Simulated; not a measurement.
NbRu, 2 atoms in the cell. The structure is monoclinic, space group C2/m (No. 12). Conventional cell: a = 4.658 Å, b = 3.274 Å, c = 4.237 Å, α = 90.00°, β = 90.20°, γ = 90.00°. Ru (site symmetry 2/m) is surrounded by 4 Nb at 2.68 Å and 4 Ru at 2.85 Å. Nb (site symmetry 2/m) has 4 Ru at 2.68 Å and 4 Nb at 2.85 Å as nearest neighbours. The cell comes from a database or a generator and needn't be the stable form of this composition.

```yaml
Program: an electronic-structure code
Task: relaxation of cell and atoms
Functional: PBEsol
Potentials_or_basis: all-electron LAPW, scalar-relativistic
Basis_error_allowed: 0.001 eV/atom
k_mesh: 10 × 10 × 6
Occupations: fermi-dirac, width 0.05 eV
Spin: no spin polarisation
Target_pressure: 5 GPa
```

Potentials or basis: all-electron LAPW, scalar-relativistic.

Command:

```sh
$ dft run input.yaml --threads 1 --pin off --max-ram 3072MiB --backend cpu --events-out ev --progress --plain --runs-dir out
```

Hardware: 1 thread of Intel(R) Xeon(R) Processor @ 2.50GHz (Skylake/Cascade Lake) (shared host).

Q: Estimate the wall time of this run.

A: Wall time 8.8 min on 1 thread of Intel(R) Xeon(R) Processor @ 2.50GHz (Skylake/Cascade Lake), on a shared host, peak memory 0.73 GiB. Counts: scf iterations 45, plane waves 337, k points 172, bands 35, ion steps 7.
